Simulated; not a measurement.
A crystal relaxed with r2SCAN has space group P4/mmm (No. 123) and a = 7.074 Å, c = 4.090 Å.

```json
{"atom": "K", "site": "2e", "x": "0.0000", "y": "0.5000", "z": "0.5000"}
{"atom": "Xx", "site": "1a", "x": "0.0000", "y": "0.0000", "z": "0.0000"}
{"atom": "Cl", "site": "4j", "x": "0.2318", "y": "0.2318", "z": "0.0000"}
```

With r2SCAN the valence top lies at A and the conduction bottom at M, 1.72 eV higher; the smallest vertical gap, at M, is 1.81 eV. HSE06 gives an indirect gap of 3.15 eV, from X to M; the least direct gap is 3.17 eV at M. Least and direct gap differ so little that the kind isn't settled. With PBE the valence top lies at A and the conduction bottom at M, 1.44 eV higher; the smallest vertical gap, at M, is 1.51 eV. Meshes: r2SCAN 4×4×6, HSE06 2×2×4, PBE 4×4×6. r2SCAN's ε∞ is 2.8 along x and y, 2.3 along z.

Q: Which element is Xx?
A. Ni
B. Pd
C. Pt

A: B. Xx is Pd: a 7-atom cell of K₂PdCl₄ started from a crystallographic database. K has 8 Cl at 3.24 Å; Pd has 4 Cl at 2.32 Å; Cl has 1 Pd at 2.32 Å and 4 K at 3.24 Å.

Calculated for a static, non-magnetic cell.

Spin-orbit coupling is left out.

The meshes of the hybrids are coarse, so their gaps aren't converged to the digits shown.

Timing: 7 timed runs behind this (inputs of 7 atoms) took 11 s to 3.4 min of wall time each (median 30 s), on 2 threads of AMD EPYC 7R13 (Zen 3), plus one NVIDIA H100 GPU for 2 of the runs. The hosts were shared with other jobs. The program was a development build.
